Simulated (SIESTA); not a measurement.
**SnS under changes of volume**

One of the cells (24.863 Å³/atom); the others are scaled copies at fixed shape and fractional positions:

```
Sn S
1.0
     2.07400   -5.74000    0.00000
     2.07400    5.74000    0.00000
     0.00000    0.00000    4.17700
Sn S
2 2
Direct
  0.12000 0.88000 0.75000
  0.88000 0.12000 0.25000
  0.34900 0.65100 0.75000
  0.65100 0.34900 0.25000
```

Measurements of this composition are mostly on another form, of space group No. 62.

| Item | Value |
| --- | --- |
| Program | SIESTA 5.4.2 |
| Functional | LDA |
| Potentials or basis | PseudoDojo 0.4 standard (LDA files) |
| Basis | DZP (energy shift 0.002 Ry) |
| Grid cutoff | 500 Ry |
| Energy shift | 0.002 Ry |
| k mesh | 7 × 7 × 7 |
| Occupations | fermi-dirac, width 0.05 eV |
| Spin | no spin polarisation |

| volume (Å³/atom) | energy over the lowest point (meV/atom) | pressure (GPa) | gap on the mesh (eV) | largest force (eV/Å) |
| --- | --- | --- | --- | --- |
| 23.371 | 0.00 | -0.9 | 0.57 | 0.330 |
| 23.869 | 4.95 | -2.2 | 0.65 | 0.234 |
| 24.366 | 13.64 | -3.4 | 0.72 | 0.211 |
| 24.863 | 25.67 | -4.4 | 0.79 | 0.320 |
| 25.360 | 40.66 | -5.3 | 0.85 | 0.423 |
| 25.858 | ? | ? | ? | ? |
| 26.355 | 78.26 | -6.8 | 0.96 | 0.609 |

Question: What does the run at 25.858 Å³/atom give?

Answer: Energy over the lowest point 58.28 meV/atom; pressure -6.1 GPa; gap on the mesh 0.91 eV; largest force 0.519 eV/Å.

Worked out: A Birch-Murnaghan fit of order 3 (a polynomial in V^(-2/3)) to the other rows has its minimum at 23.04 Å³/atom, just outside them, with B0 = V·E''(V) = 68 GPa and B' = 4.5 at fixed shape and positions, which overstates the stiffness. It gives 58.31 meV/atom at 25.858 Å³/atom, against the run's 58.28, and -dE/dV = -6.1 GPa, against -6.1. A parabola through the other rows of the gap, of slope 2.84 eV per unit of ln V there, gives 0.91 eV, against the run's 0.91.

Energies are extrapolated to zero smearing.

Caveats: semicore shells carry a single zeta, which can move pressures by several GPa and volumes by a few percent; spin-orbit coupling is left out, which moves the levels of the heavy elements; an odd mesh through Γ misses points on the zone boundary, where band edges often lie; the cell was measured hot, at 905 K; the basis of atomic orbitals isn't converged, which shifts pressures, moduli and gaps.

Time and hardware: 7 timed runs behind this (LDA single point; inputs of 4 atoms) needed 1.8 to 2.2 min of wall time each (median 1.9 min), on one thread of Arm Neoverse V1. Launch command of the longest: `siesta < SnS.fdf > SnS.out 2>&1`. The hosts were shared with other jobs, which can slow a run.
